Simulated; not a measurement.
# MnRh (P4/mmm): the held moment from field and pressure

Geometry: a structure as deposited in COD; nothing is relaxed.

Settings: PBE, 12×12×9 k mesh, Fermi–Dirac smearing of 0.05 eV. PAW means the program on its default frozen-core files. Site moments are integrated in spheres about the atoms.

The run was typed so:

```yaml
crystal:
  lattice:
    - [2.7789296501, 0.0, 0.0]
    - [0.0, 2.7789296501, 0.0]
    - [0.0, 0.0, 3.56]
  atoms:
    - { symbol: Mn, position: [0.0, 0.0, 0.0], spin: 4.0 }
    - { symbol: Rh, position: [0.5, 0.5, 0.5] }
magnetization:
  spin_polarized: true
kpoints:
  mp_grid: { grid: [12, 12, 9] }
scf:
  occupations: { method: fermi_dirac, width: 0.05 }
  lower_state_search: "off"
hamiltonian:
  xc: pbe
  pseudopotentials: { kind: paw }
output:
  forces: true
  stress: true
  eigenvalues: true
  populations: true
  dos: { projected: true, de: 0.1, e_range: [-8, 5] }
  write_density: true
  write_potential: true
  elf: true
  volumetric_format: npy
```

Command: `dft run input.yaml --threads 1 --pin off --max-ram 3072MiB --backend cpu --events-out ev --progress --plain --runs-dir out`

The free run ends with 3.44 μB per cell. Further runs hold the cell's moment M by two Fermi levels; B is half their difference over μB, positive where the field raises M. Some of them:

| M (μB/cell) | B (T) | ΔF over the free run (meV/cell) | pressure (GPa) |
| --- | --- | --- | --- |
| 3.09 | -1312 | 13.6 | -1.9 |
| 3.78 | 2146 | 19.4 | 3.3 |
| 4.29 | 4789 | 125.7 | 7.3 |

Another run of the series gave B (T) = -2706, ΔF over the free run (meV/cell) = 125.3, pressure (GPa) = -8.8. Which moment was held?
A. 5.15
B. 1.13
C. 2.30

C. M (μB/cell) = 2.30.

Another run of the series gave B (T) = 9930, ΔF over the free run (meV/cell) = 467.4, pressure (GPa) = 15.3. Which moment was held?
A. 1.13
B. 5.15
C. 2.30

B. M (μB/cell) = 5.15.

The whole series:

| M (μB/cell) | B (T) | ΔF over the free run (meV/cell) | pressure (GPa) |
| --- | --- | --- | --- |
| 1.13 | -2775 | 280.8 | -16.5 |
| 2.30 | -2706 | 125.3 | -8.8 |
| 3.09 | -1312 | 13.6 | -1.9 |
| 3.78 | 2146 | 19.4 | 3.3 |
| 4.29 | 4789 | 125.7 | 7.3 |
| 5.15 | 9930 | 467.4 | 15.3 |

The runs typed with the search for lower states off end where their start leads. These are results for the start and cell typed. The real compound can order otherwise, in a larger cell, or not at all, since semilocal functionals at zero temperature often overstate magnetism.

Time and hardware: 7 timed runs behind this (inputs of 2 atoms) took 8.9 to 15 s of wall time each (median 13 s), on one thread of Arm Neoverse V2. The hosts were shared, so the times are rough. The program was a development build.
